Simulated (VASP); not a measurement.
# Mg₂Ge: relaxation of the cell

Mg₂Ge, Fm-3m (no. 225), 3 atoms in the cell. R2SCAN; PAW potentials Ge_d, Mg (PBE set).

## Input

INCAR.step1:
```
ALGO = Normal
EDIFF = 1E-8
EDIFFG = -0.005
ENCUT = 560
IBRION = 2
ISIF = 3
ISMEAR = 0
KPAR = 4
LASPH = T
LCHARG = F
LMIXTAU = T
LREAL = F
LWAVE = F
METAGGA = R2SCAN
NELM = 120
NSW = 60
PREC = Accurate
SIGMA = 0.02
```

INCAR.step2, as INCAR.step1 but for:
```
- EDIFFG = -0.005
- IBRION = 2
+ EDIFFG = -0.001
+ IBRION = 1
```

KPOINTS:
```
k-points
0
Gamma
  8 8 8
```

POSCAR.step1:
```
Mg2Ge
1.0
    0.0000000000      3.1890000000      3.1890000000
    3.1890000000      0.0000000000      3.1890000000
    3.1890000000      3.1890000000      0.0000000000
Ge Mg
1 2
Direct
    0.0000000000      0.0000000000      0.0000000000
    0.7500000000      0.7500000000      0.7500000000
    0.2500000000      0.2500000000      0.2500000000
```

Commands (each step's output is kept before the next begins):
```
cat potpaw_PBE.64/Ge_d/POTCAR potpaw_PBE.64/Mg/POTCAR > POTCAR
cp INCAR.step1 INCAR
cp POSCAR.step1 POSCAR
mpirun -np 4 vasp_std > vasp.out
cp CONTCAR POSCAR
cp INCAR.step2 INCAR
mpirun -np 4 vasp_std > vasp.out
```

## Result

- Volume (A^3): 64.226
- Pressure left (GPa): 0.00
- Ionic steps: 4
- SCF steps in all: 85

Ionic steps (each pass sets up its plane waves anew for its first cell):

| Pass | Step | Energy (eV) | Volume (A^3/atom) | Pressure (GPa) | SCF steps |
|---|---|---|---|---|---|
| 1 | 1 | -23.22678 | 21.6208 | -0.54 | 30 |
| 1 | 2 | -23.22789 | 21.3923 | 0.05 | 12 |
| 1 | 3 | -23.22790 | 21.4086 | 0.00 | 9 |
| 2 | 4 | -23.22785 | 21.4086 | 0.00 | 34 |

The volume after each pass is 21.4087, 21.4087 A^3/atom.

VASP 6.6.1 took 194 s on 4 cores (Intel Xeon Platinum 8124M @ 3.00GHz (Skylake/Cascade Lake)), a shared host.
